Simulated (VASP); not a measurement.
# GaAs (P6_3mc) in VASP: relaxation of cell and atoms with LDA

Aim: the relaxation of cell and atoms of GaAs with LDA.

All numbers are computed with VASP 6.6.1; they aren't measurements. Logs are shortened: lines on timing, memory, paths and dates and some standing lists are left out, and cuts for length are marked.

## (1) The crystal as given

Symmetry: P6_3mc, No. 186, hexagonal system. Conventional cell: a = 3.994 Å, b = 3.994 Å, c = 6.586 Å, α = 90.00°, β = 90.00°, γ = 120.00°. Ga (site symmetry 3m) is surrounded by 4 As at 2.45 to 2.46 Å. As (site symmetry 3m) is surrounded by 4 Ga at 2.45 to 2.46 Å.

Measurements of this composition are mostly on another form, of space group No. 216.

## (2) Relaxation of cell and atoms, LDA

The input, INCAR:

```
ALGO = Fast
EDIFF = 1E-7
EDIFFG = -0.004
ENCUT = 600
GGA = CA
IBRION = 2
ISIF = 3
ISMEAR = 0
LASPH = T
LCHARG = F
LREAL = F
LWAVE = F
NELM = 60
NSW = 80
PREC = Accurate
SIGMA = 0.02
```

The input, KPOINTS:

```
k-points
0
Gamma
  12 12 6
```

The input, POSCAR:

```
GaAs
1.0
    3.9935904400      0.0000000000      0.0000000000
   -1.9967952200      3.4585507800      0.0000000000
    0.0000000000      0.0000000000      6.5861091900
Ga As
2 2
Direct
    0.3333333300      0.6666666700      0.9999841000
    0.6666666700      0.3333333300      0.4999841000
    0.3333333300      0.6666666700      0.3740159000
    0.6666666700      0.3333333300      0.8740159000
```

Potentials or basis: VASP PAW LDA potentials, release 64 (Ga_d, As).

Command:

```
$ cat potpaw_LDA.64/Ga_d/POTCAR potpaw_LDA.64/As/POTCAR > POTCAR
$ mpirun -np 1 vasp_std > vasp.out
```

OUTCAR:

```text
EDIFF = 1E-7
   EDIFFG = -0.004
   ENCUT = 600
   GGA = CA
   IBRION = 2
   ISIF = 3
   ISMEAR = 0
   LASPH = T
   LREAL = F
   NELM = 60
   NSW = 80
   PREC = Accurate

 ion  position               nearest neighbor table
   1  0.333  0.667  1.000-   4 2.45   4 2.45   4 2.45   3 2.46
   2  0.667  0.333  0.500-   3 2.45   3 2.45   3 2.45   4 2.46
   3  0.333  0.667  0.374-   2 2.45   2 2.45   2 2.45   1 2.46
   4  0.667  0.333  0.874-   1 2.45   1 2.45   1 2.45   2 2.46

  LATTYP: Found a hexagonal cell.
 ALAT       =     3.9935904400
 C/A-ratio  =     1.6491699109

  Lattice vectors:

 A1 = (   3.9935904400,   0.0000000000,   0.0000000000)
 A2 = (  -1.9967952200,   3.4585507800,   0.0000000000)
 A3 = (   0.0000000000,   0.0000000000,   6.5861091900)

Analysis of symmetry for initial positions (statically):
=====================================================================
 Subroutine PRICEL returns:
 Original cell was already a primitive cell.

 Routine SETGRP: Setting up the symmetry group for a
 hexagonal supercell.

 Subroutine GETGRP returns: Found 12 space group operations
 (whereof  6 operations were pure point group operations)
 out of a pool of 24 trial point group operations.

The static configuration has the point symmetry C_3v.
 The point group associated with its full space group is C_6v.

Analysis of symmetry for dynamics (positions and initial velocities):
=====================================================================
 Subroutine PRICEL returns:
 Original cell was already a primitive cell.

 Routine SETGRP: Setting up the symmetry group for a
 hexagonal supercell.

 Subroutine GETGRP returns: Found 12 space group operations
 (whereof  6 operations were pure point group operations)
 out of a pool of 24 trial point group operations.

The dynamic configuration has the point symmetry C_3v.
 The point group associated with its full space group is C_6v.

 Subroutine INISYM returns: Found 12 space group operations
 (whereof  6 operations are pure point group operations),
 and found     1 'primitive' translations

----------------------------------------------------------------------------------------

                                     Primitive cell

  volume of cell :      90.9676

  direct lattice vectors                    reciprocal lattice vectors
     3.993590440  0.000000000  0.000000000     0.250401240  0.144569223  0.000000000
    -1.996795220  3.458550780  0.000000000     0.000000000  0.289138447  0.000000000
     0.000000000  0.000000000  6.586109190     0.000000000  0.000000000  0.151834713

  length of vectors
     3.993590440  3.993590446  6.586109190     0.289138447  0.289138447  0.151834713

  position of ions in fractional coordinates (direct lattice)
     0.333333330  0.666666670  0.999984100
     0.666666670  0.333333330  0.499984100
     0.333333330  0.666666670  0.374015900
     0.666666670  0.333333330  0.874015900

  ion indices of the primitive-cell ions
   primitive index   ion index
                 1           1
                 2           2
                 3           3
                 4           4

----------------------------------------------------------------------------------------

 KPOINTS: k-points

Automatic generation of k-mesh.
 Grid dimensions read from file:
 generate k-points for:   12   12    6

 Generating k-lattice:

  Cartesian coordinates                     Fractional coordinates (reciprocal lattice)
     0.020866770  0.012047435  0.000000000     0.083333333  0.000000000  0.000000000
     0.000000000  0.024094871  0.000000000     0.000000000  0.083333333  0.000000000
     0.000000000  0.000000000  0.025305786     0.000000000  0.000000000  0.166666667

  Length of vectors
     0.024094871  0.024094871  0.025305786

  Shift w.r.t. Gamma in fractional coordinates (k-lattice)
     0.000000000  0.000000000  0.000000000

 Subroutine IBZKPT returns following result:
 ===========================================

 Found     76 irreducible k-points:

 Following reciprocal coordinates:
            Coordinates               Weight
  0.000000  0.000000  0.000000      1.000000
  0.083333 -0.000000  0.000000      6.000000
  0.166667  0.000000  0.000000      6.000000
  0.250000  0.000000  0.000000      6.000000
  0.333333 -0.000000  0.000000      6.000000
  0.416667  0.000000  0.000000      6.000000
[... 16 lines left out ...]
  0.250000  0.000000  0.166667     12.000000
  0.333333 -0.000000  0.166667     12.000000
 [... further k-points ...]
   k-points           NKPTS =     76   k-points in BZ     NKDIM =     76   number of bands    NBANDS=     22
   number of dos      NEDOS =    301   number of ions     NIONS =      4
   total plane-waves  NPLWV =  55296
   dimension x,y,z NGX =    32 NGY =   32 NGZ =   54
   dimension x,y,z NGXF=    64 NGYF=   64 NGZF=  108
   ions per type =               2   2
   NGX,Y,Z   is equivalent  to a cutoff of  13.32, 13.32, 13.63 a.u.
   NGXF,Y,Z  is equivalent  to a cutoff of  26.64, 26.64, 27.26 a.u.
 SYSTEM =  unknown system
   PREC   = accura    normal or accurate (medium, high low for compatibility)
   ISTART =      0    job   : 0-new  1-cont  2-samecut
   ICHARG =      2    charge: 1-file 2-atom 10-const
   ISPIN  =      1    spin polarized calculation?
   LNONCOLLINEAR =      F non collinear calculations
   LSORBIT =      F    spin-orbit coupling
   LASPH  =      T    aspherical Exc in radial PAW
   ENCUT  =  600.0 eV  44.10 Ry    6.64 a.u.   7.98  7.98 13.15*2*pi/ulx,y,z
   NELM   =     60;   NELMIN=  2; NELMDL= -5     # of ELM steps
   EDIFF  = 0.1E-06   stopping-criterion for ELM
   LREAL  =      F    real-space projection
   EDIFFG = -.4E-02   stopping-criterion for IOM
   NSW    =     80    number of steps for IOM
   IBRION =      2    ionic relax: 0-MD 1-quasi-New 2-CG
   NFREE  =      1    steps in history (QN), initial steepest desc. (CG)
   ISIF   =      3    stress and relaxation
   ISYM   =      2    0-nonsym 1-usesym 2-fastsym
   POTIM  = 0.5000    time-step for ionic-motion
   TEBEG  =    0.0;   TEEND  =   0.0 temperature during run
   PSTRESS=    0.0 pullay stress
   NELECT =      36.0000    total number of electrons
   NUPDOWN=      -1.0000    fix difference up-down
   EMIN   =  10.00;   EMAX   =-10.00  energy-range for DOS
   EFERMI =   0.00;   METHOD = LEGACY
   ISMEAR =     0;   SIGMA  =   0.02  broadening in eV -4-tet -1-fermi 0-gaus
   EFERMI_NEDOS =   21; number of points for ismear=-14 and -15
   IALGO  =     68    algorithm
   IMIX   =      4    mixing-type and parameters
     AMIX     =   0.40;   BMIX     =  1.00
     AMIX_MAG =   1.60;   BMIX_MAG =  1.00
  volume/ion in A,a.u.               =      22.74       153.47
  Fermi-wavevector in a.u.,A,eV,Ry     =   1.201933  2.271323 19.655549  1.444642
  Thomas-Fermi vector in A             =   2.337728
   LORBIT       =      0    0 simple, 1 ext, 2 COOP (PROOUT), +10 PAW based schemes
   GGA     = CA    functional components
   LHFCALC =     F    Hartree Fock is set to
   AEXX    =    0.0000 exact exchange contribution
   IVDW    =     0    specifies the selected vdW correction
   LEPSILON=     F    determine dielectric tensor
   LRPA    =     F    only Hartree local field effects (RPA)
 conjugate gradient relaxation of ions
 non-spin polarized calculation
 RMM-DIIS sequential band-by-band and
 Gauss-broadening in eV      SIGMA  =   0.02
  energy-cutoff  :      600.00
  volume of cell :       90.97
 maximum number of plane-waves:      3056
 NGX is ok and might be reduce to    32
   NGX = 15   NGY = 15   NGZ = 27

--------------------------------------- Ionic step        1  -------------------------------------------

 number of electron      35.9999993 magnetization

 Free energy of the ion-electron system (eV)
  ---------------------------------------------------
  ext. energy  EPLUGINS =         0.00000000
  ---------------------------------------------------
  free energy    TOTEN  =       -19.22124941 eV

  energy without entropy =      -19.22124941  energy(sigma->0) =      -19.22124941

 E-fermi :   3.9253     XC(G=0):  -9.8782

 val. band max:        3.8328814126   @ k =   0.0000   0.0000   0.0000
 cond. band min:       4.1210016942   @ k =   0.0000   0.0000   0.0000
 fundamental gap:      0.2881202816
 Fermi energy:         3.9253364979

 k-point     1 :       0.0000    0.0000    0.0000
  band No.  band energies     occupation
      1     -11.2597      2.00000
      2     -11.1856      2.00000
      3     -11.1826      2.00000
      4     -11.1826      2.00000
      5     -11.1706      2.00000
      6     -11.1706      2.00000
[... 589 lines left out ...]
     21       7.4765      0.00000
     22       8.6198      0.00000

 [... further k-points ...]
[... 5 lines left out ...]
  --------------------------------------------------------------------------------------
  -------------------------------------------------------------------------------------
  Total       -1.1820450     -1.1820450     -1.2018643      0.0000000      0.0000000      0.0000000
  in kB      -20.8189105    -20.8189106    -21.1679795      0.0000000      0.0000000      0.0000000
  external PRESSURE =     -20.9352669 kB  Pullay stress =       0.0000000 kB
[... 177 lines left out ...]
--------------------------------------- Ionic step        6  -------------------------------------------

 number of electron      36.0000001 magnetization

 E-fermi :   4.2610     XC(G=0): -10.0098

 val. band max:        4.1248007152   @ k =   0.0000   0.0000   0.0000
 cond. band min:       4.6351880531   @ k =   0.0000   0.0000   0.0000
 fundamental gap:      0.5103873380
 Fermi energy:         4.2609790751

 k-point     1 :       0.0000    0.0000    0.0000
  band No.  band energies     occupation
      1     -11.0393      2.00000
      2     -10.9553      2.00000
      3     -10.9518      2.00000
      4     -10.9518      2.00000
      5     -10.9385      2.00000
      6     -10.9385      2.00000
[... 589 lines left out ...]
     21       7.7761      0.00000
     22       8.9239      0.00000

 [... further k-points ...]
[... 5 lines left out ...]
  --------------------------------------------------------------------------------------
  -------------------------------------------------------------------------------------
  Total       -0.0328179     -0.0328179     -0.0118667      0.0000000      0.0000000      0.0000000
  in kB       -0.5954658     -0.5954658     -0.2153164      0.0000000      0.0000000      0.0000000
  external PRESSURE =      -0.4687493 kB  Pullay stress =       0.0000000 kB
[... 63 lines left out ...]
--------------------------------------- Ionic step        8  -------------------------------------------

 number of electron      36.0000001 magnetization

 Free energy of the ion-electron system (eV)
  ---------------------------------------------------
  ext. energy  EPLUGINS =         0.00000000
  ---------------------------------------------------
  free energy    TOTEN  =       -19.23952773 eV

  energy without entropy =      -19.23952773  energy(sigma->0) =      -19.23952773

 E-fermi :   4.2657     XC(G=0): -10.0115

 val. band max:        4.1287133305   @ k =   0.0000   0.0000   0.0000
 cond. band min:       4.6416510971   @ k =   0.0000   0.0000   0.0000
 fundamental gap:      0.5129377666
 Fermi energy:         4.2656833692

 k-point     1 :       0.0000    0.0000    0.0000
  band No.  band energies     occupation
      1     -11.0365      2.00000
      2     -10.9525      2.00000
      3     -10.9489      2.00000
      4     -10.9489      2.00000
      5     -10.9356      2.00000
      6     -10.9356      2.00000
[... 589 lines left out ...]
     21       7.7795      0.00000
     22       8.9283      0.00000

 [... further k-points ...]
[... 5 lines left out ...]
  --------------------------------------------------------------------------------------
  -------------------------------------------------------------------------------------
  Total       -0.0146014     -0.0146014     -0.0018852      0.0000000      0.0000000      0.0000000
  in kB       -0.2650360     -0.2650360     -0.0342191      0.0000000      0.0000000      0.0000000
  external PRESSURE =      -0.1880971 kB  Pullay stress =       0.0000000 kB
[... 19 lines left out ...]
  FREE ENERGIE OF THE ION-ELECTRON SYSTEM (eV)
  ---------------------------------------------------
  free  energy   TOTEN  =       -19.2395277264 eV

  energy  without entropy=      -19.2395277264  energy(sigma->0) =      -19.23952773

 reached required accuracy - stopping structural energy minimisation
```

Run time: 7.1 min. Hardware: 1 thread of Intel Xeon Platinum 8488C (Sapphire Rapids), shared host; peak memory 0.32 GiB.

Results:

- Free energy: -19.2395 eV
- Relaxed volume: 22.07 Å³/atom
- Relaxed cell: a = 3.954 Å, b = 3.954 Å, c = 6.520 Å, α = 90.00°, β = 90.00°, γ = 120.00°
- Space group after relaxing (to 0.05 Å): P6_3mc (No. 186)
- Energy gained by relaxing: 4.6 meV/atom
- Ionic steps: 8
- Pressure after relaxing: 0.0 GPa
- Band gap on the k mesh: 0.51 eV, direct

Step by step:
```tsv
step	energy change (eV)	largest force (eV/Å)	pressure (GPa)	volume (Å³)
1	0.0000	0.0009	-2.09	90.97
2	-0.0148	0.0133	0.99	87.11
3	-0.0183	0.0086	0.01	88.25
4	-0.0183	0.0084	-0.05	88.30
5	-0.0183	0.0006	-0.05	88.30
6	-0.0183	0.0000	-0.05	88.30
7	-0.0183	0.0006	0.03	88.26
8	-0.0183	0.0012	-0.02	88.27
```

Final structure:
```
Ga As
1.0
     3.95376    0.00000    0.00000
    -1.97688    3.42406    0.00000
     0.00000    0.00000    6.52003
Ga As
2 2
Direct
  0.33333 0.66667 0.00005
  0.66667 0.33333 0.50005
  0.33333 0.66667 0.37395
  0.66667 0.33333 0.87395
```
